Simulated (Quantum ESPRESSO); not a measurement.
# Au (P6_3/mmc) in Quantum ESPRESSO: a series of runs

Runs on Au. Level: LDA. Tasks: single point, equation of state.

Program: Quantum ESPRESSO 7.5. These are calculated values, not measurements. Logs are shortened: lines on timing, memory, paths and dates and some standing lists are left out, and cuts for length are marked.

## 1. The structure

It takes space group P6_3/mmc (No. 194, hexagonal). Conventional cell: a = 2.900 Å, b = 2.900 Å, c = 4.880 Å, α = 90.00°, β = 90.00°, γ = 120.00°. Au (site symmetry -6m2) is surrounded by 12 Au at 2.90 to 2.96 Å.

This isn't the form of Au at room conditions, which is fcc.

## 2. Single point, LDA, 16.70 Å³/atom

pw.in

```
&CONTROL
  calculation = 'scf'
  prefix = 'pwscf'
  outdir = './tmp'
  pseudo_dir = './pseudo'
  tstress = .true.
  disk_io = 'nowf'
/
&SYSTEM
  ibrav = 0
  nat = 2
  ntyp = 1
  ecutwfc = 45
  ecutrho = 360
  nbnd = 18
  occupations = 'smearing'
  smearing = 'fd'
  degauss = 0.00367493
/
&ELECTRONS
  conv_thr = 4d-10
  electron_maxstep = 120
  mixing_beta = 0.5
/
ATOMIC_SPECIES
Au   196.9666 au_lda_v1.uspp.F.UPF
CELL_PARAMETERS angstrom
   2.8407997153    0.0000000000    0.0000000000
  -1.4203998576    2.4602047205    0.0000000000
   0.0000000000    0.0000000000    4.7803802105
ATOMIC_POSITIONS crystal
Au     0.6666666667    0.3333333333    0.2500000000
Au     0.3333333333    0.6666666667    0.7500000000
K_POINTS automatic
11 11 6 0 0 0
```

Potentials or basis: GBRV 1.5 LDA.

The run is started by

```
OMP_NUM_THREADS=1 mpirun -n 2 pw.x -nk 2 -in pw.in > pw.out
```

pw.out:

```text
This program is part of the open-source Quantum ESPRESSO suite
     for quantum simulation of materials; please cite
[... 13 lines left out ...]
     --------------------
     sticks:   dense  smooth     PW     G-vecs:    dense   smooth      PW
     Sum         721     361    121                26047     9195    1641

     Using Slab Decomposition

     bravais-lattice index     =            0
     lattice parameter (alat)  =       5.3683  a.u.
     unit-cell volume          =     225.4607 (a.u.)^3
     number of atoms/cell      =            2
     number of atomic types    =            1
     number of electrons       =        22.00
     number of Kohn-Sham states=           18
     kinetic-energy cutoff     =      45.0000  Ry
     charge density cutoff     =     360.0000  Ry
     scf convergence threshold =      4.0E-10
     mixing beta               =       0.5000
     number of iterations used =            8  plain     mixing
     Exchange-correlation= SLA  PZ   NOGX NOGC
                           (   1   1   0   0   0   0   0)

     celldm(1)=   5.368333  celldm(2)=   0.000000  celldm(3)=   0.000000
     celldm(4)=   0.000000  celldm(5)=   0.000000  celldm(6)=   0.000000

     crystal axes: (cart. coord. in units of alat)
               a(1) = (   1.000000   0.000000   0.000000 )
               a(2) = (  -0.500000   0.866025   0.000000 )
               a(3) = (   0.000000   0.000000   1.682759 )

     reciprocal axes: (cart. coord. in units 2 pi/alat)
               b(1) = (  1.000000  0.577350 -0.000000 )
               b(2) = (  0.000000  1.154701  0.000000 )
               b(3) = (  0.000000 -0.000000  0.594262 )

     PseudoPot. # 1 for Au read from file:
     au_lda_v1.uspp.F.UPF
     Pseudo is Ultrasoft + core correction, Zval = 11.0
     Generated by new atomic code, or converted to UPF format
     Using radial grid of  985 points,  7 beta functions with:
                l(1) =   0
                l(2) =   0
                l(3) =   1
                l(4) =   1
                l(5) =   2
                l(6) =   2
                l(7) =   3
     Q(r) pseudized with  6 coefficients,  rinner =    1.900   1.900   1.900
                                                       1.900   1.900   1.900
                                                       1.900

     atomic species   valence    mass     pseudopotential
     Au               11.00   196.96660     Au( 1.00)

     24 Sym. Ops., with inversion, found (12 have fractional translation)

   Cartesian axes

     site n.     atom                  positions (alat units)
         1        Au     tau(   1) = (   0.5000000   0.2886751   0.4206897  )
         2        Au     tau(   2) = (  -0.0000000   0.5773503   1.2620690  )

     number of k points=    64  Fermi-Dirac smearing, width (Ry)=  0.0037
                       cart. coord. in units 2pi/alat
        k(    1) = (   0.0000000   0.0000000   0.0000000), wk =   0.0027548
        k(    2) = (   0.0000000   0.0000000   0.0990437), wk =   0.0055096
        k(    3) = (   0.0000000   0.0000000   0.1980874), wk =   0.0055096
        k(    4) = (   0.0000000   0.0000000  -0.2971311), wk =   0.0027548
        k(    5) = (   0.0000000   0.1049728   0.0000000), wk =   0.0165289
        k(    6) = (   0.0000000   0.1049728   0.0990437), wk =   0.0330579
[... 56 lines left out ...]
        k(   63) = (   0.2727273   0.5773503   0.1980874), wk =   0.0330579
        k(   64) = (   0.2727273   0.5773503  -0.2971311), wk =   0.0165289

     Dense  grid:    26047 G-vectors     FFT dimensions: (  36,  36,  60)

     Smooth grid:     9195 G-vectors     FFT dimensions: (  24,  24,  40)

     Initial potential from superposition of free atoms

     starting charge      21.9998, renormalised to      22.0000
     Starting wfcs are   18 randomized atomic wfcs

     Self-consistent Calculation

     iteration #  1     ecut=    45.00 Ry     beta= 0.50
     Davidson diagonalization with overlap
     ethr =  1.00E-02,  avg # of iterations =  4.9

     Threshold (ethr) on eigenvalues was too large:
     Diagonalizing with lowered threshold

     Davidson diagonalization with overlap
     ethr =  6.51E-04,  avg # of iterations =  1.2

     total energy              =    -229.79483156 Ry
     estimated scf accuracy    <       0.14330738 Ry

     iteration #  2     ecut=    45.00 Ry     beta= 0.50
     Davidson diagonalization with overlap
     ethr =  6.51E-04,  avg # of iterations =  2.0

     total energy              =    -229.83266999 Ry
     estimated scf accuracy    <       0.00905683 Ry

     iteration #  3     ecut=    45.00 Ry     beta= 0.50
     Davidson diagonalization with overlap
     ethr =  4.12E-05,  avg # of iterations =  2.8

     total energy              =    -229.83376870 Ry
     estimated scf accuracy    <       0.00061896 Ry

     iteration #  4     ecut=    45.00 Ry     beta= 0.50
     Davidson diagonalization with overlap
     ethr =  2.81E-06,  avg # of iterations =  5.0

     total energy              =    -229.83386600 Ry
     estimated scf accuracy    <       0.00008238 Ry

     iteration #  5     ecut=    45.00 Ry     beta= 0.50
     Davidson diagonalization with overlap
     ethr =  3.74E-07,  avg # of iterations =  2.0

     total energy              =    -229.83387825 Ry
     estimated scf accuracy    <       0.00000486 Ry

     iteration #  6     ecut=    45.00 Ry     beta= 0.50
     Davidson diagonalization with overlap
     ethr =  2.21E-08,  avg # of iterations =  3.6

     total energy              =    -229.83388113 Ry
     estimated scf accuracy    <       0.00000005 Ry

     iteration #  7     ecut=    45.00 Ry     beta= 0.50
     Davidson diagonalization with overlap
     ethr =  2.38E-10,  avg # of iterations =  4.5

     total energy              =    -229.83388121 Ry
     estimated scf accuracy    <       0.00000001 Ry

     iteration #  8     ecut=    45.00 Ry     beta= 0.50
     Davidson diagonalization with overlap
     ethr =  6.34E-11,  avg # of iterations =  2.0

     total energy              =    -229.83388121 Ry
     estimated scf accuracy    <          5.3E-10 Ry

     iteration #  9     ecut=    45.00 Ry     beta= 0.50
     Davidson diagonalization with overlap
     ethr =  2.40E-12,  avg # of iterations =  2.3

     End of self-consistent calculation

          k = 0.0000 0.0000 0.0000 (  1135 PWs)   bands (ev):

     5.5418   8.0666  10.6964  11.0079  11.0079  11.3314  11.3314  12.0708
    12.0708  13.4887  13.4887  14.3689  18.3877  30.3688  31.4583  32.6170
    34.3559  34.3559

          k = 0.0000 0.0000 0.0990 (  1123 PWs)   bands (ev):

     5.7731   8.0467  10.6418  10.9608  10.9608  11.2633  11.2633  12.2407
    12.2407  13.1467  13.4509  13.4509  20.0604  29.8484  31.7914  32.1094
    34.0807  34.0807

          k = 0.0000 0.0000 0.1981 (  1153 PWs)   bands (ev):

     6.4178   7.8667  10.5509  10.9186  10.9186  11.1102  11.1102  11.5249
    12.6161  12.6161  13.3032  13.3032  23.1022  28.8753  31.0636  31.2209
    33.9551  33.9552

          k = 0.0000 0.0000-0.2971 (  1172 PWs)   bands (ev):

     7.2657   7.2657  10.6850  10.6850  10.9713  10.9713  10.9713  10.9713
    13.0106  13.0106  13.0106  13.0106  26.3674  26.3674  30.6641  30.6641
    34.4641  34.4641

          k = 0.0000 0.1050 0.0000 (  1144 PWs)   bands (ev):

     5.8081   8.2887  10.6051  11.0748  11.1900  11.2431  11.5018  11.8441
    11.9615  12.5649  13.5333  15.6407  18.3822  30.4379  31.8240  32.1110
    33.0928  33.7318

          k = 0.0000 0.1050 0.0990 (  1146 PWs)   bands (ev):

     6.0360   8.2790  10.6059  10.9272  11.1131  11.1270  11.4279  12.0144
    12.1580  12.3315  13.4834  14.5663  20.1884  30.0761  31.7284  32.2008
    32.9810  33.1237

          k = 0.0000 0.1050 0.1981 (  1152 PWs)   bands (ev):

     6.6730   8.1195  10.5431  10.7892  10.8013  11.0740  11.2703  11.4218
    12.5633  12.6111  13.3073  13.6560  23.2422  29.1332  31.1428  31.3785
    32.6791  33.4139

          k = 0.0000 0.1050-0.2971 (  1152 PWs)   bands (ev):

     7.5195   7.5195  10.4886  10.4886  10.9613  10.9613  11.1275  11.1275
    12.9843  12.9843  13.1129  13.1129  26.5113  26.5113  30.8360  30.8360
    33.2130  33.2130

          k = 0.0000 0.2099 0.0000 (  1148 PWs)   bands (ev):

     6.5557   8.8151  10.3982  10.9402  11.0103  11.5023  11.7042  11.7079
    11.9805  11.9832  13.6189  17.4501  18.3999  28.1608  30.9931  32.2398
    32.3686  33.0773

          k = 0.0000 0.2099 0.0990 (  1155 PWs)   bands (ev):

     6.7649   8.8390  10.4425  10.6533  10.8529  11.5076  11.5077  11.8691
    12.0843  12.1558  13.5433  15.7644  20.6281  28.3409  31.2550  31.5070
    31.8625  33.1470

          k = 0.0000 0.2099 0.1981 (  1153 PWs)   bands (ev):

     7.3527   8.7490  10.2139  10.4877  10.6024  11.2482  11.4580  11.7136
    12.5006  12.6672  13.3122  14.3301  23.6186  28.8428  29.8805  30.7511
    32.0459  32.5066

          k = 0.0000 0.2099-0.2971 (  1146 PWs)   bands (ev):

     8.1573   8.1573  10.1789  10.1789  10.8806  10.8806  11.5442  11.5442
    12.9428  12.9428  13.3771  13.3771  26.7910  26.7910  29.7650  29.7650
    32.4412  32.4412

          k = 0.0000 0.3149 0.0000 (  1156 PWs)   bands (ev):

     7.5721   9.0610  10.1438  10.5723  10.8261  11.4160  11.6250  12.2400
    12.4644  12.6803  13.6856  18.5843  19.3805  24.6948  28.9316  30.6886
    31.3027  32.6822

          k = 0.0000 0.3149 0.0990 (  1156 PWs)   bands (ev):

     7.7089   9.1181  10.0490  10.4912  10.7596  11.4912  11.6620  12.3786
    12.5065  12.6178  13.5931  16.8008  21.4091  25.0677  29.3039  29.4134
    31.5942  33.0691

          k = 0.0000 0.3149 0.1981 (  1152 PWs)   bands (ev):

     8.0928   9.1082   9.8056  10.2641  10.9308  11.5324  11.7021  12.3200
    12.7601  12.8639  13.3521  15.0532  23.7765  26.2070  27.7365  30.3602
    30.6517  32.4789

          k = 0.0000 0.3149-0.2971 (  1136 PWs)   bands (ev):

     8.6379   8.6379   9.9718   9.9718  11.2426  11.2426  12.0038  12.0038
    13.0450  13.0450  13.7398  13.7398  25.8250  25.8250  28.3161  28.3161
    31.9441  31.9441

          k = 0.0000 0.4199 0.0000 (  1164 PWs)   bands (ev):

     8.3533   8.8594   9.5321  10.9466  11.1818  11.3429  11.3482  13.2556
    13.4227  13.4758  13.7199  19.2646  21.2721  21.2745  27.2088  27.3441
    29.0241  31.4814

          k = 0.0000 0.4199 0.0990 (  1150 PWs)   bands (ev):

     8.3123   8.9091   9.6959  10.3370  11.3050  11.3309  12.1185  13.2389
    13.2850  13.3796  13.6821  17.8900  21.0778  23.1645  26.4602  27.6391
    29.7846  31.8441

          k = 0.0000 0.4199 0.1981 (  1152 PWs)   bands (ev):
[... 199 lines left out ...]
     9.0876   9.0876  10.1216  10.1216  11.1293  11.1293  11.9064  11.9064
    13.7642  13.7642  15.6754  15.6754  23.1105  23.1105  26.3080  26.3080
    29.4253  29.4253

          k = 0.1818 0.5249 0.0000 (  1152 PWs)   bands (ev):

     9.2709   9.2983   9.3105  10.8134  10.9686  11.1422  11.5806  13.1498
    13.4542  13.6916  16.3616  18.4829  21.4788  22.6743  23.8867  25.7158
    28.0196  29.8572

          k = 0.1818 0.5249 0.0990 (  1150 PWs)   bands (ev):

     8.9596   9.3718   9.7849  10.2669  10.7730  11.6604  11.7748  13.1221
    13.2050  13.7793  16.4648  18.6160  20.6843  22.5292  23.7808  26.5746
    28.4969  28.8289

          k = 0.1818 0.5249 0.1981 (  1147 PWs)   bands (ev):

     8.8692   9.4466   9.7092  10.2919  10.6749  11.8591  12.1638  12.5728
    13.3197  13.8652  16.8137  18.5264  19.8212  21.7591  24.2697  26.9372
    28.5904  30.0166

          k = 0.1818 0.5249-0.2971 (  1148 PWs)   bands (ev):

     9.0537   9.0537   9.9977   9.9977  11.3407  11.3407  12.3506  12.3506
    13.6701  13.6701  17.5330  17.5330  20.5666  20.5666  25.5539  25.5539
    30.0083  30.0083

          k = 0.2727 0.4724 0.0000 (  1140 PWs)   bands (ev):

     9.3822   9.5436   9.8939  10.2976  10.7082  11.1577  11.6272  12.7119
    13.3587  13.6653  16.2890  19.3642  21.0324  22.3335  24.1287  27.1509
    28.1894  28.5422

          k = 0.2727 0.4724 0.0990 (  1140 PWs)   bands (ev):

     9.3716   9.5083  10.0406  10.0964  10.9720  11.0234  11.6354  12.8096
    13.0714  13.7719  16.4224  19.6513  20.9167  21.3745  25.2649  25.7430
    27.6049  29.9643

          k = 0.2727 0.4724 0.1981 (  1136 PWs)   bands (ev):

     9.3458   9.3931  10.0930  10.4033  10.6595  11.2066  11.6714  12.3896
    13.2377  13.8752  16.8360  19.0838  20.5125  22.0871  24.1343  25.0595
    28.6965  31.2060

          k = 0.2727 0.4724-0.2971 (  1138 PWs)   bands (ev):

     9.3311   9.3311  10.2876  10.2876  10.9665  10.9665  11.8645  11.8645
    13.6973  13.6973  17.6831  17.6831  21.6955  21.6955  24.0536  24.0536
    30.4812  30.4812

          k = 0.2727 0.5774 0.0000 (  1146 PWs)   bands (ev):

     9.3318   9.7496   9.7994  10.5674  10.7829  10.9452  11.7979  13.0887
    13.3103  13.3883  17.7503  17.9221  20.1521  24.2653  25.2442  25.4605
    27.2810  27.3121

          k = 0.2727 0.5774 0.0990 (  1143 PWs)   bands (ev):

     9.3462   9.8087   9.8166  10.3142  10.7966  11.0991  11.8209  13.0047
    13.1691  13.4832  17.9236  18.1887  20.5160  23.1913  23.3726  25.9153
    27.7286  28.7712

          k = 0.2727 0.5774 0.1981 (  1148 PWs)   bands (ev):

     9.3550   9.6947  10.0663  10.1640  10.7939  11.1692  11.8762  12.3858
    13.3736  13.6087  18.4836  18.9674  20.7525  21.7709  22.0792  24.4999
    29.9877  30.4164

          k = 0.2727 0.5774-0.2971 (  1140 PWs)   bands (ev):

     9.4589   9.4589  10.2332  10.2332  10.9568  10.9568  11.9879  11.9879
    13.5691  13.5691  19.4708  19.4708  20.2404  20.2404  23.1306  23.1306
    31.2582  31.2582

     the Fermi energy is    15.6346 ev

!    total energy              =    -229.83388121 Ry
     estimated scf accuracy    <          1.0E-10 Ry
     smearing contrib. (-TS)   =      -0.00062612 Ry
     internal energy E=F+TS    =    -229.83325509 Ry

     The total energy is F=E-TS. E is the sum of the following terms:
     one-electron contribution =      22.72286248 Ry
     hartree contribution      =      16.37267671 Ry
     xc contribution           =    -124.26055728 Ry
     ewald contribution        =    -144.66823700 Ry

     convergence has been achieved in   9 iterations

     Computing stress (Cartesian axis) and pressure

          total   stress  (Ry/bohr**3)                   (kbar)     P=      -17.03
  -0.00008856   0.00000000   0.00000000          -13.03        0.00        0.00
   0.00000000  -0.00008856   0.00000000            0.00      -13.03        0.00
   0.00000000   0.00000000  -0.00017012            0.00        0.00      -25.03

=------------------------------------------------------------------------------=
   JOB DONE.
=------------------------------------------------------------------------------=
```

Wall time 7.3 s (2 MPI ranks of AMD EPYC 9R45 (Zen 5), shared host); peak memory 0.3 GiB.

What came out:

* Free energy: -3127.0493 eV
* Pressure: -1.7 GPa
* Band gap on the k mesh: none (metal or under the smearing width)

## 3. Single point, LDA, 17.06 Å³/atom

Changes to pw.in since step 2:

```diff
@@ -27,5 +27,5 @@
 CELL_PARAMETERS angstrom
-   2.8407997153    0.0000000000    0.0000000000
-  -1.4203998576    2.4602047205    0.0000000000
-   0.0000000000    0.0000000000    4.7803802105
+   2.8608060062    0.0000000000    0.0000000000
+  -1.4304030031    2.4775306767    0.0000000000
+   0.0000000000    0.0000000000    4.8140459691
 ATOMIC_POSITIONS crystal
```

Potentials or basis: GBRV 1.5 LDA.

The run is started by

```
OMP_NUM_THREADS=1 mpirun -n 2 pw.x -nk 2 -in pw.in > pw.out
```

Run time: 7 s. Hardware: 2 MPI ranks of AMD EPYC 9R45 (Zen 5), shared host; peak memory 0.3 GiB.

Results (log left out):

* Free energy: -3127.0341 eV
* Pressure: -5.3 GPa
* Band gap on the k mesh: none (metal or under the smearing width)

## 4. Single point, LDA, 17.42 Å³/atom

Changes to pw.in since step 3:

```diff
@@ -27,5 +27,5 @@
 CELL_PARAMETERS angstrom
-   2.8608060062    0.0000000000    0.0000000000
-  -1.4304030031    2.4775306767    0.0000000000
-   0.0000000000    0.0000000000    4.8140459691
+   2.8805363263    0.0000000000    0.0000000000
+  -1.4402681631    2.4946176351    0.0000000000
+   0.0000000000    0.0000000000    4.8472473353
 ATOMIC_POSITIONS crystal
```

The run is started by

```
OMP_NUM_THREADS=1 mpirun -n 2 pw.x -nk 2 -in pw.in > pw.out
```

It took 7.1 s on 2 MPI ranks of AMD EPYC 9R45 (Zen 5), shared host; peak memory 0.3 GiB.

Results (log left out):

| Property | Result |
| --- | --- |
| Free energy | -3127.0038 eV |
| Pressure | -8.5 GPa |
| Band gap on the k mesh | none (metal or under the smearing width) |

## 5. Single point, LDA, 17.77 Å³/atom

Changes to pw.in since step 4:

```diff
@@ -27,5 +27,5 @@
 CELL_PARAMETERS angstrom
-   2.8805363263    0.0000000000    0.0000000000
-  -1.4402681631    2.4946176351    0.0000000000
-   0.0000000000    0.0000000000    4.8472473353
+   2.9000000000    0.0000000000    0.0000000000
+  -1.4500000000    2.5114736710    0.0000000000
+   0.0000000000    0.0000000000    4.8800000000
 ATOMIC_POSITIONS crystal
```

The run is started by

```
OMP_NUM_THREADS=1 mpirun -n 2 pw.x -nk 2 -in pw.in > pw.out
```

Run time: 8.1 s. Hardware: 2 MPI ranks of AMD EPYC 9R45 (Zen 5), shared host; peak memory 0.3 GiB.

Results (log left out):

* Free energy: -3126.9606 eV
* Pressure: -11.2 GPa
* Band gap on the k mesh: none (metal or under the smearing width)

## 6. Single point, LDA, 18.13 Å³/atom

Changes to pw.in since step 5:

```diff
@@ -27,5 +27,5 @@
 CELL_PARAMETERS angstrom
-   2.9000000000    0.0000000000    0.0000000000
-  -1.4500000000    2.5114736710    0.0000000000
-   0.0000000000    0.0000000000    4.8800000000
+   2.9192058577    0.0000000000    0.0000000000
+  -1.4596029289    2.5281064317    0.0000000000
+   0.0000000000    0.0000000000    4.9123188227
 ATOMIC_POSITIONS crystal
```

Potentials or basis: GBRV 1.5 LDA.

The run is started by

```
OMP_NUM_THREADS=1 mpirun -n 2 pw.x -nk 2 -in pw.in > pw.out
```

Run time: 7.9 s. Hardware: 2 MPI ranks of AMD EPYC 9R45 (Zen 5), shared host; peak memory 0.3 GiB.

It converged, with:

* Free energy: -3126.9061 eV
* Pressure: -13.6 GPa
* Band gap on the k mesh: none (metal or under the smearing width)

## 7. Single point, LDA, 18.48 Å³/atom

Changes to pw.in since step 6:

```diff
@@ -27,5 +27,5 @@
 CELL_PARAMETERS angstrom
-   2.9192058577    0.0000000000    0.0000000000
-  -1.4596029289    2.5281064317    0.0000000000
-   0.0000000000    0.0000000000    4.9123188227
+   2.9381622711    0.0000000000    0.0000000000
+  -1.4690811355    2.5445231672    0.0000000000
+   0.0000000000    0.0000000000    4.9442178906
 ATOMIC_POSITIONS crystal
```

The run is started by

```
OMP_NUM_THREADS=1 mpirun -n 2 pw.x -nk 2 -in pw.in > pw.out
```

Wall time 8 s (2 MPI ranks of AMD EPYC 9R45 (Zen 5), shared host); peak memory 0.32 GiB.

The run converged. Its results:

| Quantity | Value |
| --- | --- |
| Free energy | -3126.8419 eV |
| Pressure | -15.6 GPa |
| Band gap on the k mesh | none (metal or under the smearing width) |

## 8. Single point, LDA, 18.84 Å³/atom

Changes to pw.in since step 7:

```diff
@@ -27,5 +27,5 @@
 CELL_PARAMETERS angstrom
-   2.9381622711    0.0000000000    0.0000000000
-  -1.4690811355    2.5445231672    0.0000000000
-   0.0000000000    0.0000000000    4.9442178906
+   2.9568771850    0.0000000000    0.0000000000
+  -1.4784385925    2.5607307581    0.0000000000
+   0.0000000000    0.0000000000    4.9757105734
 ATOMIC_POSITIONS crystal
```

The run is started by

```
OMP_NUM_THREADS=1 mpirun -n 2 pw.x -nk 2 -in pw.in > pw.out
```

Wall time 8.6 s (2 MPI ranks of AMD EPYC 9R45 (Zen 5), shared host); peak memory 0.32 GiB.

The run converged. Its results:

* Free energy: -3126.7694 eV
* Pressure: -17.3 GPa
* Band gap on the k mesh: none (metal or under the smearing width)

## 9. Equation of state, LDA

Potentials or basis: GBRV 1.5 LDA.

This step only gathers the single runs of the series.

What came out:

```
Equilibrium volume                        : 16.57 Å³/atom (rough: see the caveat)
Bulk modulus at fixed shape and positions : 192 GPa (rough)
```

Energy against volume, from the lowest point:
| volume (Å³/atom) | energy (meV/atom) |
| --- | --- |
| 16.705 | 0.00 |
| 17.060 | 7.60 |
| 17.416 | 22.73 |
| 17.771 | 44.31 |
| 18.127 | 71.56 |
| 18.482 | 103.68 |
| 18.837 | 139.92 |

Caveat: the minimum lies near or beyond the end of the volumes run; the cell was scaled at fixed shape and fractional positions, which overstates the stiffness of a crystal with free parameters, most of all of layers and chains. Spin-orbit coupling is left out, which matters for the levels of Au.
